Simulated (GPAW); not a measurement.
The system is CuI (Marshite).

```
I Cu
1.0
     0.00000    3.03150    3.03150
     3.03150    0.00000    3.03150
     3.03150    3.03150    0.00000
I Cu
1 1
Cartesian
  0.0000 0.0000 0.0000
  4.5473 4.5473 4.5473
```

- Program: GPAW 26.7.0
- Task: relaxation of cell and atoms
- Functional: revPBE
- Dispersion: D4
- Potentials or basis: the program's PAW data sets (release 1.2.1) made for this functional
- Cutoff: 600 eV
- Basis: pw
- k mesh: 8 × 8 × 8
- Occupations: fermi-dirac, width 0.05 eV
- Spin: no spin polarisation

At the start: pressure -1.5 GPa; volume 27.86 Å³/atom.

**Question.** How do energy, volume and symmetry change on relaxing?

**Answer.** Over 3 steps the energy falls by 4.6 meV/atom and the volume is 26.79 Å³/atom (-3.8 %); space group F-43m (No. 216, to 0.05 Å).

Step by step:
| step | energy change (eV) | largest force (eV/Å) | pressure (GPa) | volume (Å³) |
| --- | --- | --- | --- | --- |
| 1 | 0.0000 | 0.0000 | -1.55 | 55.72 |
| 2 | -0.0028 | 0.0000 | -1.33 | 55.40 |
| 3 | -0.0093 | 0.0000 | 0.10 | 53.59 |

Final structure:
```cif
data_structure
_symmetry_space_group_name_H-M 'P 1'
_symmetry_Int_Tables_number 1
_cell_length_a 4.2319
_cell_length_b 4.2319
_cell_length_c 4.2319
_cell_angle_alpha 60.000
_cell_angle_beta 60.000
_cell_angle_gamma 60.000
_cell_volume 53.59
loop_
_atom_site_label
_atom_site_type_symbol
_atom_site_fract_x
_atom_site_fract_y
_atom_site_fract_z
_atom_site_occupancy
I1 I 0.00000 0.00000 0.00000 1
Cu1 Cu 0.75000 0.75000 0.75000 1
```

Caveat: with this Cu data set, volumes or pressures lay over 1.5 % or 2 GPa off other programs in two to four cells of ten; the real-space grid changes only in steps as the cell moves.

Cost: the revPBE+D4 cell relaxation behind this (2 atoms in its input) needed 95 s of wall time on one thread of Intel Xeon Platinum 8375C (Ice Lake). The host was shared with other jobs.
